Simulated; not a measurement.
Input of a run:

input.yaml

```yaml
crystal:
  lattice:
    - [3.811, 0.0, 0.0]
    - [-1.9055, 3.3004228138, 0.0]
    - [0.0, 0.0, 6.136]
  atoms:
    - { symbol: Sn, position: [0.0, 0.0, 0.0] }
    - { symbol: Se, position: [0.6666666667, 0.3333333333, 0.751] }
    - { symbol: Se, position: [0.3333333333, 0.6666666667, 0.249] }
kpoints:
  mp_grid: { grid: [8, 8, 5] }
  band_path:
    path:
      - [0.0, 0.0, 0.0]
      - [0.5, 0.0, 0.0]
      - [0.3333333333, 0.3333333333, 0.0]
      - [0.0, 0.0, 0.0]
      - [0.0, 0.0, 0.5]
      - [0.5, 0.0, 0.5]
      - [0.3333333333, 0.3333333333, 0.5]
      - [0.0, 0.0, 0.5]
    npoints: 12
scf:
  occupations: { method: fermi_dirac, width: 0.05 }
hamiltonian:
  xc: r2scan
  pseudopotentials: { kind: all_electron, lapw: { basis_error: 0.002 } }
output:
  forces: true
  stress: true
  eigenvalues: true
```

Potentials or basis: all-electron LAPW, scalar-relativistic.

Launch:

```bash
$ dft run input.yaml --threads 2 --pin off --max-ram 8192MiB --backend cpu --events-out ev --progress --plain --runs-dir out
```

(1) Predict the band gap on the k mesh.

(2) Predict the largest force.

(3) What does it give for the pressure?

(4) What does it give for the band gap along the path?

Answers

(1) 1.10 eV, indirect (least direct gap 1.55 eV).

(2) 0.517 eV/Å.

(3) 3.6 GPa.

(4) 1.12 eV, indirect (least direct gap 1.55 eV).

Caveat: spin-orbit coupling is left out, which moves the levels of the heavy elements.

A run of the r2SCAN band structure behind this (3 atoms in its input) took 44 s of wall time on 2 threads of AMD EPYC 7R43 (Zen 3), with a peak memory of 0.51 GiB. The host was shared, so the time is rough. The program was a development build.
